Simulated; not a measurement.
**RbAu across functionals**

```
Rb Au
1.0
     4.09800    0.00000    0.00000
     0.00000    4.09800    0.00000
     0.00000    0.00000    4.09800
Rb Au
1 1
Direct
  0.50000 0.50000 0.50000
  0.00000 0.00000 0.00000
```

Atom numbers follow the list: Rb1, Au2.

Structure: COD 1517938, as refined from experiment and not relaxed.

No spin–orbit coupling, which matters for the heavy atoms here.

One fixed cell is solved with several functionals by all-electron LAPW, scalar-relativistically. A positive pressure means that the functional wants a larger cell.

The runs use a Γ-centred 9×9×9 k mesh, Fermi–Dirac smearing of 0.05 eV, basis error target 1 meV/atom, no spin polarisation.

Gaps under 0.4 eV may close at points that the mesh misses.

Task: Order the settings by the pressure that they give at this fixed cell, lowest first.
A. PBEsol
B. PBE
C. LDA
D. r²SCAN

Result: C (-2.29 GPa), A (-0.78 GPa), D (-0.02 GPa), B (1.00 GPa).

```tsv
setting	P (GPa)	gap over the k mesh and a high-symmetry path (eV)	lowest level at Γ above −25 eV, from the valence-band top or, without a gap, the Fermi level (eV)
PBE	1.00	0.23	-11.04
LDA	-2.29	0.14	-10.81
PBEsol	-0.78	0.15	-10.92
r²SCAN	-0.02	0.54	-11.49
```

Timing: 4 timed runs behind this (inputs of 2 atoms) took 12 to 16 s of wall time each, on one thread of Arm Neoverse V2. Launch command: `dft run input.yaml --threads 1 --pin off --max-ram 2048MiB --backend cpu --events-out ev --progress --plain --runs-dir out`. The hosts were shared with other jobs. The program was a development build.
